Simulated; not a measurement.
Write the native input for the program that does the following.

```
Task                : band structure
Functional          : r2SCAN
Potentials or basis : all-electron LAPW, scalar-relativistic
Cutoff              : 255 eV (chosen from the basis error)
Basis error allowed : 0.002 eV/atom
k mesh              : 7 × 7 × 7
Occupations         : fermi-dirac, width 0.05 eV
Spin                : no spin polarisation
```

Crystal: TiPt3.

```xyz
4
Lattice="3.8970 0.0000 0.0000 0.0000 3.8970 0.0000 0.0000 0.0000 3.8970" Properties=species:S:1:pos:R:3 pbc="T T T"
Pt    1.9485    1.9485    0.0000
Pt    1.9485    0.0000    1.9485
Pt    0.0000    1.9485    1.9485
Ti    0.0000    0.0000    0.0000
```

The input as run:

input.yaml

```yaml
crystal:
  lattice:
    - [3.897, 0.0, 0.0]
    - [0.0, 3.897, 0.0]
    - [0.0, 0.0, 3.897]
  atoms:
    - { symbol: Pt, position: [0.5, 0.5, 0.0] }
    - { symbol: Pt, position: [0.5, 0.0, 0.5] }
    - { symbol: Pt, position: [0.0, 0.5, 0.5] }
    - { symbol: Ti, position: [0.0, 0.0, 0.0] }
kpoints:
  mp_grid: { grid: [7, 7, 7] }
  band_path:
    path:
      - [0.0, 0.0, 0.0]
      - [0.0, 0.5, 0.0]
      - [0.5, 0.5, 0.0]
      - [0.0, 0.0, 0.0]
      - [0.5, 0.5, 0.5]
      - [0.0, 0.5, 0.0]
    npoints: 12
scf:
  occupations: { method: fermi_dirac, width: 0.05 }
hamiltonian:
  xc: r2scan
  pseudopotentials: { kind: all_electron, lapw: { basis_error: 0.002 } }
output:
  forces: true
  stress: true
  eigenvalues: true
```

Potentials or basis: all-electron LAPW, scalar-relativistic.

Run with:

```bash
$ dft run input.yaml --threads 2 --pin off --max-ram 8192MiB --backend cpu --events-out ev --progress --plain --runs-dir out
```

Results of the run:

```json
{"Pressure": "5.0 GPa", "Band gap along the path": "none (metal or under the smearing width)"}
```

Caveat: spin-orbit coupling is left out, which moves the levels of the heavy elements.

Wall time 39 s on 2 threads of Arm Neoverse V2, on a shared host, peak memory 0.66 GiB.
